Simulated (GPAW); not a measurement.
A calculation with GPAW 26.7.0 of AlRh (ASE script, structure typed inline):

File run.py:

```python
from ase import Atoms
from ase.dft.bandgap import bandgap
from ase.io import write
from ase.units import GPa
from gpaw import GPAW, PW

atoms = Atoms(['Rh', 'Al'],
              cell=[[2.97732247, 0.0, 0.0],
                    [0.0, 2.97732247, 0.0],
                    [0.0, 0.0, 2.97732247]],
              scaled_positions=[[0.5, 0.5, 0.5],
                                [0.0, 0.0, 0.0]],
              pbc=True)

calc = GPAW(mode=PW(600),
            xc='PBE',
            kpts={'size': (9, 9, 9), 'gamma': True},
            occupations={'name': 'fermi-dirac', 'width': 0.05},
            nbands=19,
            convergence={'density': 1e-05, 'energy': 1e-05},
            maxiter=150,
            txt='gpaw.txt')
atoms.calc = calc
energy = atoms.get_potential_energy()
forces = atoms.get_forces()
stress = atoms.get_stress()
calc.write('gs.gpw')
write('result.traj', atoms)
print(f'Energy: {energy:.6f} eV')
print('Forces (eV/A):')
print(forces.round(4))
print('Stress (GPa):', (stress / GPa).round(3))
print('Fermi level:', round(calc.get_fermi_level(), 4), 'eV')
print(f'Gap: {bandgap(calc)[0]:.4f} eV, direct: {bandgap(calc, direct=True)[0]:.4f} eV')
```

Potentials or basis: GPAW PAW data sets (gpaw-data 1.2.1), pw.

Launch:

```sh
$ OMP_NUM_THREADS=1 python run.py
```

The cell comes from a database or a generator and needn't be the stable form of this composition.

Question: Write the same calculation in another form: cli, structure from a P1 CIF.

Answer: As run:

Contents of AlRh.cif:

```cif
data_AlRh
_cell_length_a 2.97732247
_cell_length_b 2.97732247
_cell_length_c 2.97732247
_cell_angle_alpha 90.00000000
_cell_angle_beta 90.00000000
_cell_angle_gamma 90.00000000
_space_group_name_H-M_alt 'P1'
_space_group_name_Hall 'P 1'
_space_group_IT_number 1
loop_
_space_group_symop_operation_xyz
'x,y,z'
loop_
_atom_site_label
_atom_site_type_symbol
_atom_site_symmetry_multiplicity
_atom_site_Wyckoff_symbol
_atom_site_fract_x
_atom_site_fract_y
_atom_site_fract_z
_atom_site_occupancy
Rh1 Rh 1 a 0.5000000000 0.5000000000 0.5000000000 1
Al1 Al 1 a 0.0000000000 0.0000000000 0.0000000000 1
```

Potentials or basis: GPAW PAW data sets (gpaw-data 1.2.1), pw.

Command:

```console
$ OMP_NUM_THREADS=1 gpaw run AlRh.cif -p 'mode=PW(600),xc=PBE,kpts={size:(9,9,9),gamma:True},occupations={name:fermi-dirac,width:0.05},nbands=19,convergence={density:1e-05,energy:1e-05},maxiter=150,txt=gpaw.txt' --properties efs -w gs.gpw
```

Both were run:

|  | ASE script, structure typed inline | cli, structure from a P1 CIF |
| --- | --- | --- |
| Pressure | 6.7 GPa | 6.7 GPa |
| Band gap on the k mesh | none (metal or under the smearing width) | none (metal or under the smearing width) |

Keys that steer only the numerical path or the files written may differ.

Cost: of two timed runs behind this (PBE single point; inputs of 2 atoms), the shorter needed 14 s of wall time and the longer 15 s, on one thread of Arm Neoverse V1. The hosts were shared with other jobs.
